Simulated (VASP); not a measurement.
**From an unnamed-code input to VASP: H₄C (strained database structure)**

Unnamed-code input

```yaml
crystal:
  lattice:
    - [-2.2526877391, 2.2526877391, 2.3788382525]
    - [2.2526877391, -2.2526877391, 2.3788382525]
    - [2.2526877391, 2.2526877391, -2.3788382525]
  atoms:
    - { symbol: H, position: [-0.0074983397, -0.0074983397, 0.7208038727] }
    - { symbol: H, position: [0.7283022124, 0.0074983397, 0.0] }
    - { symbol: H, position: [0.0074983397, 0.7283022124, 0.0] }
    - { symbol: H, position: [0.2716977876, 0.2716977876, 0.2791961273] }
    - { symbol: C, position: [0.0, 0.0, 0.0] }
kpoints:
  mp_grid: { grid: [8, 8, 8] }
  band_path:
    path:
      - [0.0, 0.0, 0.0]
      - [0.5, -0.5, 0.5]
      - [0.0, 0.0, 0.5]
      - [0.25, 0.25, 0.25]
    npoints: 1
hamiltonian:
  xc: pbe
scf:
  occupations: { method: fermi_dirac, width: 0.02 }
  n_extra_bands: 5
output:
  forces: true
  stress: true
  eigenvalues: true
```

Question: Translate this input to VASP.

Answer: 

INCAR

```
PREC = Accurate
LREAL = .FALSE.
LASPH = .TRUE.
SIGMA = 0.02
LWAVE = .FALSE.
EDIFF = 1E-7
NELM = 120
ISIF = 2
GGA = PE
NSW = 0
ENCUT = 520
IBRION = -1
NBANDS = 12
LCHARG = .TRUE.
ISMEAR = -1
LELF = .TRUE.
```

KPOINTS

```
KPOINTS created by Atomic Simulation Environment
0
Gamma
8 8 8
0 0 0
```

KPOINTS_OPT

```
special points
4
Reciprocal
0.0000000000 0.0000000000 0.0000000000 1
0.5000000000 -0.5000000000 0.5000000000 1
0.0000000000 0.0000000000 0.5000000000 1
0.2500000000 0.2500000000 0.2500000000 1
```

POSCAR

```
H  C
 1.0000000000000000
    -2.2526877391000002    2.2526877391000002    2.3788382525000000
     2.2526877391000002   -2.2526877391000002    2.3788382525000000
     2.2526877391000002    2.2526877391000002   -2.3788382525000000
 H   C
   4   1
Cartesian
  1.6237460463661471  1.6237460463661471 -1.7503504994044221
 -1.6237460463661471  1.6237460463661471  1.7503504994044219
  1.6237460463661471 -1.6237460463661471  1.7503504994044221
  0.6289416927338536  0.6289416927338536  0.6284877530955778
  0.0000000000000000  0.0000000000000000 -0.0000000000000000
```

VASP ran with the recommended PBE PAW datasets (8 valence electrons in the cell). Other inputs would serve too.

```tsv
	unnamed code	VASP
gap between bands v and c	7.86 eV	7.86 eV
least direct gap	7.86 eV	7.86 eV
pressure	1.6 GPa	1.5 GPa
largest force	0.19 eV/Å	0.21 eV/Å
```

The two codes use different PAW datasets and cutoffs. VASP's cell holds 8 valence electrons and the unnamed code's 8. The unnamed code's stress includes a Pulay correction; VASP's doesn't.

Run time: the PBE single point behind this (5 atoms in its input) took 26 s of wall time on one MPI rank of Intel Xeon Platinum 8488C. Command: `mpirun -np 1 vasp_std`. The host was shared with other jobs.
